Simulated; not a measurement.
# TaRu: from pressures at one cell to lattice constants

Space group Pm-3m (No. 221). a = 3.187 Å, b = 3.187 Å, c = 3.187 Å, α = 90.00°, β = 90.00°, γ = 90.00°
| atom | site | symmetry | x | y | z |
| --- | --- | --- | --- | --- | --- |
| Ta | 1b | m-3m | 0.5000 | 0.5000 | 0.5000 |
| Ru | 1a | m-3m | 0.0000 | 0.0000 | 0.0000 |

The runs use the primitive cell with vectors (3.187, 0.000, 0.000), (0.000, 3.187, 0.000), (0.000, 0.000, 3.187) Å, to which the k mesh refers.

The geometry is COD entry 1537690, unchecked; take it as a test cell.

Spin polarisation is left out, and whether a magnetic state lies lower isn't shown here.

Spin–orbit coupling is left out, though it moves levels of the heavy atoms by tenths of an eV or more.

All-electron LAPW, scalar-relativistic.

The runs use a Γ-centred 13×13×13 k mesh, Fermi–Dirac smearing of 0.03 eV, basis error target 0.25 meV/atom, no spin polarisation.

With PBE, a Birch–Murnaghan fit over five volumes gives V0 = 15.98 Å³/atom, B0 = 249.7 GPa and B0′ = 4.37. At the listed cell (16.19 Å³/atom) the functionals give these pressures:

| functional | P (GPa) |
| --- | --- |
| PBE | -3.10 |
| LDA | -16.19 |
| PBEsol | -11.07 |
| r²SCAN | -7.64 |

(1) Taking the stiffness at this cell, B = B0 + B0′P = 236.1 GPa, to hold for all functionals, estimate each one's zero-pressure volume for this shape.

(2) A second r²SCAN run at V/V(cell) = 1.04 gives -16.05 GPa. Use both r²SCAN points to improve its estimate.

Results:

(1) Murnaghan's form from the cell, V0 = V (1 − B0′P/B)^(−1/B0′), gives LDA 15.24, PBEsol 15.51, r²SCAN 15.70 Å³/atom, against 15.98 for PBE; in length, LDA -1.6 %, PBEsol -1.0 %, r²SCAN -0.6 % from PBE. Each functional's own stiffness differs, by 20 to 30 % at times, and the shifts of volume are uncertain by as much.

(2) The mean modulus over that step is −ΔP/Δln V = 214 GPa. A Murnaghan curve with the same B0′ through both points has B0 = 267 GPa and V0 = 15.70 Å³/atom, which confirms the first estimate of 15.70.

Time and hardware: 9 timed runs behind this (inputs of 2 atoms) needed 31 to 45 s of wall time each (median 36 s), on one thread (processor not recorded). The program was a development build.
